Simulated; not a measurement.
## Density of states of KScO$_{2}$

```
CELL_PARAMETERS angstrom
1.61061 0.92989 6.10781
-1.61061 0.92989 6.10781
0.00000 -1.85978 6.10781
ATOMIC_POSITIONS crystal
K 0.00000 0.00000 0.00000
Sc 0.50000 0.50000 0.50000
O 0.77383 0.77383 0.77383
O 0.22617 0.22617 0.22617
```

Conventional cell: a = 3.221 Å, b = 3.221 Å, c = 18.323 Å, α = 90.00°, β = 90.00°, γ = 120.00°. Around K (atom 1) lie 6 O at 2.70 Å. Around Sc (atom 2) lie 6 O at 2.16 Å. Around O (atom 3) lie 3 Sc at 2.16 Å.

The cell is the one relaxed in the Materials Project (mp-8188), not relaxed further here; entries there can be hypothetical.

Theory: DFT, LDA, all-electron LAPW, scalar-relativistic.

The runs use a Γ-centred 11×11×11 k mesh, Fermi–Dirac smearing of 0.02 eV, basis error target 0.5 meV/atom, no spin polarisation.

States per eV and cell, averaged over 0.4 eV, from -12.2 to 6.4 eV, with energies (bin centres) from the valence-band top; empty bins are left out. The partial columns, the largest 4 alone, are projections on Löwdin-orthogonalised atomic shells (those that the program's projection atoms carry: the occupied ones and, for some elements, an empty d or f shell; other empty shells have no column), summed over atoms of an element. Weights on diffuse s and p shells depend on that basis and aren't pure angular character.

| E (eV) | total | O 2p | Sc 3d | K 3p | K 4s |
| --- | --- | --- | --- | --- | --- |
| -12.1 | 2.00 | 0.02 | 0.01 | 1.90 | 0.02 |
| -11.7 | 8.22 | 0.09 | 0.03 | 7.94 | 0.01 |
| -11.3 | 2.34 | 0.01 | 0.00 | 2.29 | 0.00 |
| -3.3 | 0.13 | 0.09 | 0.02 | 0.00 | 0.00 |
| -2.9 | 1.50 | 1.08 | 0.26 | 0.01 | 0.02 |
| -2.5 | 3.40 | 2.53 | 0.53 | 0.03 | 0.08 |
| -2.1 | 4.86 | 3.91 | 0.60 | 0.05 | 0.06 |
| -1.7 | 5.01 | 3.99 | 0.86 | 0.02 | 0.02 |
| -1.3 | 4.48 | 3.74 | 0.49 | 0.04 | 0.03 |
| -0.9 | 3.94 | 3.50 | 0.25 | 0.02 | 0.03 |
| -0.5 | 4.48 | 4.17 | 0.13 | 0.02 | 0.03 |
| -0.1 | 2.20 | 2.10 | 0.03 | 0.01 | 0.02 |
| 3.5 | 0.05 | 0.00 | 0.04 | 0.00 | 0.00 |
| 3.9 | 0.68 | 0.06 | 0.47 | 0.00 | 0.04 |
| 4.3 | 1.73 | 0.16 | 1.32 | 0.00 | 0.06 |
| 4.7 | 2.55 | 0.20 | 2.00 | 0.00 | 0.12 |
| 5.1 | 1.91 | 0.18 | 1.51 | 0.00 | 0.09 |
| 5.5 | 4.49 | 0.60 | 3.20 | 0.01 | 0.24 |
| 5.9 | 4.88 | 0.31 | 3.71 | 0.01 | 0.35 |
| 6.3 | 1.80 | 0.05 | 0.79 | 0.01 | 0.33 |

Q: Which of the resolved shells contributes most in the top eV of the valence band?

A: O 2p, with 93 % of all states there; Sc 3d follows with 3 %.

Q: Where is the centre of the filled Sc 3d states between -12 eV and the top of the filled states?

A: -1.98 eV from the valence-band top.

Run time: the run behind this (4 atoms in its input) took 1.8 min of wall time on one thread (processor not recorded). The program was a development build.
